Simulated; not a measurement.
SiC (Moissanite 3C): single point with PBEsol

**The experiment to reproduce.**

From “Insight into the structural, elastic and electronic properties of a new orthorhombic 6O-SiC polytype”, 2020, pmc:7200658, for a bulk crystal of SiC: band gap 2.4 eV (indirect).

The system is SiC (Moissanite 3C).

```
CELL_PARAMETERS angstrom
0.00000 2.17900 2.17900
2.17900 0.00000 2.17900
2.17900 2.17900 0.00000
ATOMIC_POSITIONS crystal
Si 0.00000 0.00000 0.00000
C 0.75000 0.75000 0.75000
```

* Program: an electronic-structure code
* Task: single point
* Functional: PBEsol
* Potentials or basis: built-in PAW
* Cutoff: 420 eV (not typed: the program's choice for these potentials)
* k mesh: 10 × 10 × 10
* Occupations: gaussian, width 0.02 eV
* Spin: no spin polarisation

```
Pressure               : -0.2 GPa
Band gap on the k mesh : 1.24 eV, indirect (least direct gap 4.45 eV)
```

Levels at points of the mesh, in eV from the valence-band top:
```tsv
k point	band 1	band 2	band 3	band 4	band 5	band 6	band 7	band 8
(0.00, 0.00, 0.00)	-15.42	0.00	0.00	0.00	6.17	7.24	7.24	7.24
(0.00, 0.00, -0.50)	-11.82	-8.59	-1.06	-1.06	5.37	7.14	7.14	9.91
(0.00, -0.50, -0.50)	-10.35	-7.83	-3.21	-3.21	1.24	4.20	13.94	13.94
```

Wall time 0.61 s on 2 threads of Arm Neoverse V2, on a shared host, peak memory 0.26 GiB.

Measured gap of SiC: 2.4 eV (indirect; quoted in “Insight into the structural, elastic and electronic properties of a new orthorhombic 6O-SiC polytype”, 2020, pmc:7200658). This calculation gives 1.24 eV (-1.16 eV). The value is that of PBEsol on a finite k mesh, which can miss the band edges, without temperature or zero-point motion. Semilocal functionals fall short of measured gaps as a rule.

Caveat: the PAW data sets come from PBE, with cores solved anew for the run's functional, which leaves a small shift of forces and pressure.
